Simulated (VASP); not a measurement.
HfTi under changes of volume

One of the cells (20.315 Å³/atom); the others are scaled copies at fixed shape and fractional positions:

```
Hf Ti
1.0
     3.10659    0.00000    0.00000
    -1.55329    2.69038    0.00000
     0.00000    0.00000    4.86124
Hf Ti
1 1
Direct
  0.66667 0.33333 0.50000
  0.33333 0.66667 0.00000
```

The cell comes from a database or a generator and needn't be the stable form of this composition.

| Property | Result |
| --- | --- |
| Program | VASP 6.6.1 |
| Functional | PBE |
| Potentials or basis | VASP PAW PBE potentials, release 64 (Hf_pv, Ti_sv) |
| Cutoff | 520 eV |
| k mesh | 10 × 10 × 6 |
| Occupations | fermi-dirac, width 0.05 eV |
| Spin | no spin polarisation |

| volume (Å³/atom) | energy over the lowest point (meV/atom) | pressure (GPa) |
| --- | --- | --- |
| 18.722 | 30.51 | 8.1 |
| 19.120 | 13.84 | 5.4 |
| 19.518 | 3.56 | 3.0 |
| 20.315 | 0.00 | -1.4 |
| 20.713 | 5.78 | -3.3 |
| 21.112 | ? | ? |

**Question.** What does the run at 21.112 Å³/atom give?

**Answer.** Energy over the lowest point 16.08 meV/atom; pressure -5.0 GPa.

Worked out: A Birch-Murnaghan fit of order 3 (a polynomial in V^(-2/3)) to the other rows has its minimum at 20.04 Å³/atom with B0 = V·E''(V) = 105 GPa and B' = 3.5 at fixed shape and positions, which overstates the stiffness. It gives 16.05 meV/atom at 21.112 Å³/atom, against the run's 16.08, and -dE/dV = -5.0 GPa, against -5.0.

Energies are extrapolated to zero smearing.

Cost: 6 timed runs behind this (PBE equation of state; inputs of 2 atoms) needed 52 to 69 s of wall time each (median 55 s), on one MPI rank of Intel Xeon Platinum 8175M (Skylake/Cascade Lake). Launch command: `mpirun -np 1 vasp_std > vasp.out`. The hosts were shared with other jobs.
